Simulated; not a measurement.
**MgCr$_{2}$O$_{4}$: checking an input**

We look at MgCr$_{2}$O$_{4}$: a measured crystal structure (space group Fd-3m), with 14 atoms per cell. Source: COD entry 9006185; it may be a high-temperature, high-pressure or metastable form.

Computed with a development build ahead of 0.2.0, DFT, PBE, PAW, plane waves, scalar-relativistic.

```yaml
crystal:
  lattice:
    - [0.0, 4.16705, 4.16705]
    - [4.16705, 0.0, 4.16705]
    - [4.16705, 4.16705, 0.0]
  atoms:
    - { symbol: Mg, position: [0.75, 0.75, 0.75] }
    - { symbol: Mg, position: [0.5, 0.5, 0.5] }
    - { symbol: Cr, position: [0.125, 0.125, 0.125], spin: 3.0 }
    - { symbol: Cr, position: [0.625, 0.125, 0.125], spin: 3.0 }
    - { symbol: Cr, position: [0.125, 0.125, 0.625], spin: 3.0 }
    - { symbol: Cr, position: [0.125, 0.625, 0.125], spin: 3.0 }
    - { symbol: O, position: [0.886, 0.886, 0.886] }
    - { symbol: O, position: [0.908, 0.364, 0.364] }
    - { symbol: O, position: [0.886, 0.886, 0.342] }
    - { symbol: O, position: [0.364, 0.908, 0.364] }
    - { symbol: O, position: [0.342, 0.886, 0.886] }
    - { symbol: O, position: [0.364, 0.364, 0.364] }
    - { symbol: O, position: [0.886, 0.342, 0.886] }
    - { symbol: O, position: [0.364, 0.364, 0.908] }
magnetization:
  spin_polarized: true
hamiltonian:
  xc: pbe
  pseudopotentials: { kind: paw }
basis:
  ecutwfc: 420
kpoints:
  mp_grid: { grid: [3, 3, 3] }
scf:
  occupations: { method: fixed }
  lower_state_search: "off"
  max_iter: 100
output:
  forces: true
  stress: true
```

A semilocal functional without U tends to delocalise d and f electrons, and can give a metal where the real compound is an insulator. Gaps of semilocal functionals run low against measured ones. Only one magnetic start was run, with no search, so the state need not be the lowest.

The run was started with:
```sh
dft run input.yaml --threads 2 --pin off --max-ram 5120MiB --backend cpu --events-out ev --progress --plain --runs-dir out
```

Machine: 2 threads of Intel(R) Xeon(R) Platinum 8124M CPU @ 3.00GHz (Skylake/Cascade Lake), with other jobs on the host.

Q: Does the program run this input?

A: No, it refuses it: inconsistent input (scf.occupations.method, magnetization): a σ = 0 step fill (method: fixed, or a smearing width below the step floor) with no hard lock on the total moment puts the same N_el/2 bands in each spin channel, which gives a total moment of zero, but the starting moments sum to +12.0000 μB; make the starting moments (crystal.atoms[].spin / magnetization.per_species / magnetization.initial_magnetization) sum to zero, or set magnetization.spin_locking.lock_magnetization: hard with an even integer magnetization.initial_magnetization, or use a smearing method with a finite width, such as fermi_dirac

Q: What has to change?

A: The setting at fault is “fixed occupations”: with Gaussian smearing of 0.03 eV and the automatic number of bands the same cell converges in 10 iterations, ferromagnetic, site moments Cr3 2.42, Cr4 2.42, Cr5 2.42, Cr6 2.42 μB, total 12.00 μB per cell, a gap of 1.01 eV on the k-mesh. Changes that cure it: Fermi–Dirac smearing of 0.1 eV (10 iterations, free energy unchanged, zero-width estimate shifted by +0.1 meV/atom).
